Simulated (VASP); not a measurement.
Write the native input for VASP 6.6.1 that does the following.

```
Task                   : single point
Functional             : PBE
Potentials or basis    : VASP PAW PBE potentials, release 64 (Ga_d, P)
Cutoff                 : 520 eV
k mesh                 : 9 × 9 × 4
Occupations            : gaussian, width 0.02 eV
Spin                   : no spin polarisation
Dipole correction      : no
Further INCAR settings : ALGO = Normal; EDIFF = 1e-06; NBANDS = 26
```

The structure of GaP lies in POSCAR:

```
GaP
1.0
    3.8548191460      0.0000000000      0.0000000000
   -1.9274095730      3.3383713075      0.0000000000
    0.0000000000      0.0000000000      5.7845640849
Ga P
2 2
Direct
    0.6666666700      0.3333333300      0.4763687813
    0.3333333300      0.6666666700     -0.0236312187
    0.6666666700      0.3333333300      0.8976312187
    0.3333333300      0.6666666700      0.3976312187
```

Measurements of this composition are mostly on another form, of space group No. 216.

The cell isn't the ideal one: strained and moved within a subgroup.

The input as run:

INCAR

```
SYSTEM = GaP
PREC = Accurate ; ENCUT = 520
EDIFF = 1E-6 ; ISMEAR = 0
SIGMA = 0.02 ; LREAL = .False.
LASPH = .True. ; NELM = 80
ALGO = Normal ; ISIF = 2
LWAVE = .False. ; LCHARG = .False.
GGA = PE ; NBANDS = 26
```

KPOINTS

```
regular mesh
0
Gamma
  9 9 4
  0 0 0
```

Potentials or basis: VASP PAW PBE potentials, release 64 (Ga_d, P).

Command:

```sh
$ cat potpaw_PBE.64/Ga_d/POTCAR potpaw_PBE.64/P/POTCAR > POTCAR
$ mpirun -np 1 vasp_std > vasp.out
```

It gave:

The pressure is 11.0 GPa. The largest force is 1.329 eV/Å and the band gap on the k mesh is none (metal or under the smearing width).

Caveat: forces of over 1 eV/Å show positions far from the minimum, so gaps and moduli don't describe the material at rest.

It took 91 s on 1 thread of AMD EPYC 7R43 64-Core Processor (Zen 3), on a shared host, peak memory 0.18 GiB.
